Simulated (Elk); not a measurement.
Doping MnPd through the nuclear charge of Pd

Fractional nuclear charges stand for the mean of neighbouring elements (the virtual-crystal approximation); no such atom exists.

The cell is held:

```
cell (Å)
  2.8770 0.0000 0.0000
  0.0000 2.8770 0.0000
  0.0000 0.0000 3.5850
atom  nuclear charge  fractional position
  1  25.00  0.0000 0.0000 0.0000
  2  46.00  0.5000 0.5000 0.5000
```

The cell is entry 1522067 of the Crystallography Open Database, unrelaxed.

Computed with Elk 11.2.3 (with local patches); functional LDA, scalar-relativistic. Settings: a Γ-centred 11×11×9 k mesh, Fermi–Dirac smearing of 0.054 eV, R·Kmax = 7.5, lmax = 8, sphere radii Mn 2.33, Pd 2.53 bohr, spin-polarised from start moments Mn1 up. Methods: all-electron APW+lo with Dirac cores.

Antiferromagnetic order, which Cr and Mn prefer near zero pressure, wasn't tried. Other magnetic orders may lie lower. Elk's basis wasn't converged run by run.

Atom 2 changes charge, and the electrons follow. A fractional atom takes the basis of the next heavier element. The Mn 2p3/2 level counts as depth below the Fermi level (valence top where gapped). N(EF) comes from the interpolated density of states, gaps from the mesh and a band path.

```json
{"charges": "45.70 (Rh–Pd)", "gap (eV)": "0.00", "N(EF), interpolated DOS (states/eV/atom)": "0.73", "sphere electrons − Z, atom 2": "-1.011", "interstitial electrons": "2.447", "moment (μB/cell)": "4.34", "Mn 2p3/2 (eV)": "618.91"}
{"charges": "46.00 (Pd)", "gap (eV)": "0.00", "N(EF), interpolated DOS (states/eV/atom)": "0.61", "sphere electrons − Z, atom 2": "-0.985", "interstitial electrons": "2.419", "moment (μB/cell)": "4.26", "Mn 2p3/2 (eV)": "618.98"}
{"charges": "46.05 (Pd–Ag)", "gap (eV)": "0.00", "N(EF), interpolated DOS (states/eV/atom)": "0.62", "sphere electrons − Z, atom 2": "-0.981", "interstitial electrons": "2.415", "moment (μB/cell)": "4.26", "Mn 2p3/2 (eV)": "618.98"}
{"charges": "46.15 (Pd–Ag)", "gap (eV)": "0.00", "N(EF), interpolated DOS (states/eV/atom)": "?", "sphere electrons − Z, atom 2": "-0.976", "interstitial electrons": "2.407", "moment (μB/cell)": "4.25", "Mn 2p3/2 (eV)": "618.98"}
{"charges": "host + 0.15 e on a uniform background", "gap (eV)": "0.00", "N(EF), interpolated DOS (states/eV/atom)": "0.67", "sphere electrons − Z, atom 2": "-0.935", "interstitial electrons": "2.470", "moment (μB/cell)": "4.19", "Mn 2p3/2 (eV)": "?"}
```

(1) Give the missing entry: row "46.15 (Pd–Ag)", column "N(EF), interpolated DOS (states/eV/atom)".

(2) Fill in "Mn 2p3/2 (eV)" for the row "host + 0.15 e on a uniform background".

(3) One more run of the series gave gap (eV) = 0.00, N(EF), interpolated DOS (states/eV/atom) = 0.60, sphere electrons − Z, atom 2 = -0.996, interstitial electrons = 2.433, moment (μB/cell) = 4.31, Mn 2p3/2 (eV) = 618.97. Which charges did it have?

## Answers

(1) 0.64.

(2) 618.92.

(3) 45.85 (Rh–Pd). This is the case that was computed; others weren't tested.

Cost: 6 timed runs behind this (inputs of 2 atoms) took 4.1 to 4.7 min of wall time each (median 4.4 min), on one thread of Arm Neoverse N1. Launch command: `OMP_NUM_THREADS=1 elk`. The machines were shared with other jobs.
